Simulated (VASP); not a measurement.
LiAu:

```
CELL_PARAMETERS angstrom
3.08395 0.00000 0.00000
0.00000 3.08395 0.00000
0.00000 0.00000 3.08395
ATOMIC_POSITIONS crystal
Li 0.00000 0.00000 0.00000
Au 0.50000 0.50000 0.50000
```

The cell comes from a database or a generator and needn't be the stable form of this composition.

| Quantity | Value |
| --- | --- |
| Program | VASP 6.6.1 |
| Task | relaxation of cell and atoms |
| Functional | PBEsol |
| Potentials or basis | VASP PAW PBE potentials, release 64 (Li_sv, Au) |
| Cutoff | 600 eV |
| k mesh | 14 × 14 × 14 |
| Occupations | gaussian, width 0.1 eV |
| Spin | no spin polarisation |

At the start: pressure -1.8 GPa; volume 14.67 Å³/atom.

Q: How do energy, volume and symmetry change on relaxing?

A: Over 3 steps the energy falls by 2.3 meV/atom and the volume is 14.26 Å³/atom (-2.7 %); space group Pm-3m (No. 221, to 0.05 Å).

Step by step:
```
step  energy change (eV)  largest force (eV/Å)  pressure (GPa)  volume (Å³)
   1              0.0000                0.0000           -1.79        29.33
   2             -0.0045                0.0000           -0.28        28.64
   3             -0.0047                0.0000           -0.01        28.52
```

Final structure:
```cif
data_structure
_symmetry_space_group_name_H-M 'P 1'
_symmetry_Int_Tables_number 1
_cell_length_a 3.0554
_cell_length_b 3.0554
_cell_length_c 3.0554
_cell_angle_alpha 90.000
_cell_angle_beta 90.000
_cell_angle_gamma 90.000
_cell_volume 28.52
loop_
_atom_site_label
_atom_site_type_symbol
_atom_site_fract_x
_atom_site_fract_y
_atom_site_fract_z
_atom_site_occupancy
Li1 Li 0.00000 0.00000 0.00000 1
Au1 Au 0.50000 0.50000 0.50000 1
```

Caveat: the cutoff is under 1.25 times the usual one of these potentials, so pressure, stress and relaxed cells hold a basis-set (Pulay) error; the PAW data sets were made with another functional, which shifts forces and pressure a little.

Time and hardware: the PBEsol cell relaxation behind this (2 atoms in its input) needed 55 s on one MPI rank of Intel Xeon 6975P-C (Granite Rapids). The command was `mpirun -np 1 vasp_std > vasp.out`. The host was shared with other jobs, which can slow a run.
